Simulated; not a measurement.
Method: DFT PBE, scalar-relativistic, plane waves, PAW. All cells share a 420 eV cutoff and Γ-centred k meshes spaced at most about 0.3 Å⁻¹ (about 0.25 or finer for metals, 2π included). No spin polarisation.

All energies are static (0 K, no zero-point motion).

Compare these two cells of Ti2Cd, each relaxed at this level.

A.

Space group I4/mmm (No. 139). a = 2.864 Å, b = 2.864 Å, c = 13.526 Å, α = 90.00°, β = 90.00°, γ = 90.00°
| atom | site | symmetry | x | y | z |
| --- | --- | --- | --- | --- | --- |
| Ti | 4e | 4mm | 0.0000 | 0.0000 | 0.3224 |
| Cd | 2a | 4/mmm | 0.0000 | 0.0000 | 0.0000 |

B.

Space group R-3m:H (No. 166). a = 3.002 Å, b = 3.002 Å, c = 21.627 Å, α = 90.00°, β = 90.00°, γ = 120.00°
```
atom  site  symmetry       x       y       z
  Ti    6c        3m  0.0000  0.0000  0.7167
  Cd    3b       -3m  0.6667  0.3333  0.8333
```

Task: Which would you expect to be lower, and how large is the difference?

Result: A is lower, by 80 meV/atom. A has Ti and Cd ordered on fcc sites, space group I4/mmm (No. 139), 18.5 Å³/atom and no gap on its mesh; B has space group R-3m (No. 166), 18.8 Å³/atom and no gap. In A, Ti has 8 Ti at 2.82–2.86 Å and 4 Cd at 3.14 Å; around Cd lie 4 Cd at 2.86 Å and 8 Ti at 3.14 Å. In B, Ti has 3 Ti at 2.77 Å, 6 Ti at 3.00 Å and 3 Cd at 3.06 Å; Cd has 6 Cd at 3.00 Å and 6 Ti at 3.06 Å. Origin: A, reached from a cell as deposited in COD, among other starts; B, invented.

Cells relaxed within their symmetry can be saddle points.
